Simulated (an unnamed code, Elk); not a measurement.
Do Elk and the unnamed code agree on Be₂C (Fm-3m)?

```xyz
3
Lattice="0.0000 2.1650 2.1650 2.1650 0.0000 2.1650 2.1650 2.1650 0.0000" Properties=species:S:1:pos:R:3 pbc="T T T"
Be    1.0825    1.0825    1.0825
Be    3.2475    3.2475    3.2475
C     0.0000    0.0000    0.0000
```

Cell and positions are as listed in the database, not relaxed. Both programs use PBEsol, scalar-relativistic bands, a 8×8×8 mesh for the density and a 14×14×14 mesh for the levels. Elk 11.2.3 with local patches: APW+lo, RKmax 7.5, extra and conduction local orbitals on the fine mesh. The unnamed code: LAPW with a basis error target of 1 meV/atom.

Q: Elk gives a gap of 1.071 eV and a least direct gap of 4.090 eV on the mesh. What does the unnamed code give?

A: 1.070 and 4.089 eV: differences of -1 and -1 meV.

Q: How do the interband spectra along x compare, as means of ε₂ over windows of 3 eV (independent particles; Gaussian lines of σ = 0.15 eV in the unnamed code, Lorentzian lines of half width 0.11 eV in Elk)?

A: 

```csv
window (eV),Elk,unnamed code,unnamed code/Elk
3 to 6,2.13,1.94,0.91
6 to 9,15.27,15.92,1.04
9 to 12,5.28,5.29,1.00
12 to 15,1.89,1.85,0.98
15 to 18,0.76,0.72,0.95
```

Lorentzian tails move some weight between windows, most of all next to a gap or a strong peak.

Q: How do the band masses at Γ compare (mₑ, negative for holes; Cartesian directions; Elk from fits to levels on short lines; the unnamed code from band slopes)?

A: 

```tsv
side	direction	branch from the edge	Elk	unnamed code
valence	100	3	-0.258	-0.258
valence	100	2	-0.258	-0.258
valence	100	1	-0.415	-0.415
valence	110	3	-0.167	-0.167
valence	110	2	-0.258	-0.258
valence	111	3	-0.139	-0.139
valence	111	2	-0.677	-0.676
valence	111	1	-0.677	-0.676
```

Further branches (1) aren't compared: Elk's levels there step or bend so that two fits differ by over 2.5 %, or its lines don't pass them; those are likely the poorer matches.

Caveats: semilocal gaps are low, and what follows the gap (onsets, screening, light masses) shifts with it; without spin-orbit coupling, bands that meet at the valence top are not the light and heavy holes of experiment.

Time and hardware: 5 timed runs behind this (inputs of 3 atoms), on 1 to 2 threads of Arm Neoverse V2 or Intel Xeon Platinum 8488C (Sapphire Rapids). Among them: PBEsol band structure in the unnamed code, 16 s on one thread. Each time covers all that its run computed. The hosts were shared, so the times are rough. The unnamed code was a development build.
